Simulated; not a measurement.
# TiRh: the effect of target pressure

TiRh:

```xyz
2
Lattice="2.9880 0.0000 0.0000 0.0000 2.9880 0.0000 0.0000 0.0000 3.3500" Properties=species:S:1:pos:R:3 pbc="T T T"
Rh    0.0000    0.0000    0.0000
Ti    1.4940    1.4940    1.6750
```

Alike in all runs:

- Program: an electronic-structure code
- Task: relaxation of cell and atoms
- Functional: PBEsol
- Potentials or basis: all-electron LAPW, scalar-relativistic
- Basis error allowed: 0.001 eV/atom
- k mesh: 9 × 9 × 8
- Occupations: fermi-dirac, width 0.05 eV
- Spin: no spin polarisation

Each run relaxes the cell or the atoms first.

```csv
target pressure,relaxed volume (Å³/atom)
0 GPa,?
5 GPa,14.12
10 GPa,13.83
20 GPa,13.33
30 GPa,12.91
```

What does the run with target pressure 0 GPa give?

Relaxed volume 14.44 Å³/atom.

Worked out: In Murnaghan's law V^(-B') rises as a straight line in P. The other rows fit best with B' = 4.1, V0 = 14.44 Å³/atom and B0 = 210 GPa, which gives 14.44 Å³/atom at 0 GPa, against the run's 14.44.

Timing: 5 timed runs behind this (PBEsol cell relaxation; inputs of 2 atoms) took 2.4 to 2.6 min of wall time each (median 2.5 min), on one thread of Intel Xeon at 2.5 GHz (Skylake/Cascade Lake). The hosts were shared with other jobs. The program was a development build.
